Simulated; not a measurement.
**BaSn2**

Method: PBEsol, scalar-relativistic; no spin polarisation; PAW, 420 eV, 8×8×6 k-mesh, Gaussian smearing of 0.05 eV; PAW files: the program's generated set soft_2.

```xyz
3
Lattice="4.6823 0.0000 0.0000 -2.3411 4.0550 0.0000 0.0000 0.0000 5.4211" Properties=species:S:1:pos:R:3 pbc="T T T"
Ba    0.0000    0.0000    2.7106
Sn    2.3411    1.3517    4.8557
Sn    0.0000    2.7033    0.5654
```

The chain of runs began from a measured cell (COD), expanded in volume.

The run above is the reference. The same cell was run again with other input settings; several of them aren't fit for production, so the rows show the settings' effect and aren't properties of the material.

| keys changed | outcome | ΔE (meV/atom) | P (GPa) | gap on the mesh (eV) | cell moment (μB) | largest force component (eV/Å) | SCF iterations | rough core-seconds | new warnings |
| --- | --- | --- | --- | --- | --- | --- | --- | --- | --- |
| none (reference) | converged | 0.0 | 0.0 | metal | – | 0.000 | – | – | – |
| scf.occupations.method: "gaussian" → "methfessel_paxton" | converged | 0.0 | 0.0 | metal | – | 0.000 | 6 | 12 | – |
| accuracy: "low" | converged | 0.0 | 0.0 | metal | – | 0.000 | 6 | 12 | – |

ΔE is the energy with the smearing extrapolated to zero. It is left out where the change alters the Hamiltonian or the spin treatment. The varied runs start from atomic densities (corrected by the program's trained start where that serves), with the default search for lower states unless a row changes it.

Problem. What happens with these changes: scf.mixing.algorithm: "anderson"; scf.mixing.beta: 0.05; scf.mixing.ndim: 8; scf.eigensolver.kind: "davidson"; hamiltonian.xc: "pbesol" → "revpbe"?

Solution. outcome converged, P (GPa) 3.2, gap on the mesh (eV) metal, largest force component (eV/Å) 0.059, SCF iterations 30, rough core-seconds 28.

Problem. What happens with these changes: scf.occupations.width: 0.05 → null; scf.occupations.method: "gaussian" → "tetrahedron"?

Solution. outcome converged, ΔE (meV/atom) 0.7, P (GPa) 0.1, gap on the mesh (eV) metal, largest force component (eV/Å) 0.028, SCF iterations 8, rough core-seconds 10, new warnings band table not solved further; tetrahedron derivatives may miss energy slope.

2 further runs (cut off, refused for memory, with changed atoms or starts, or in doubt) are left out.

Of the reference: These numbers lack spin–orbit coupling.
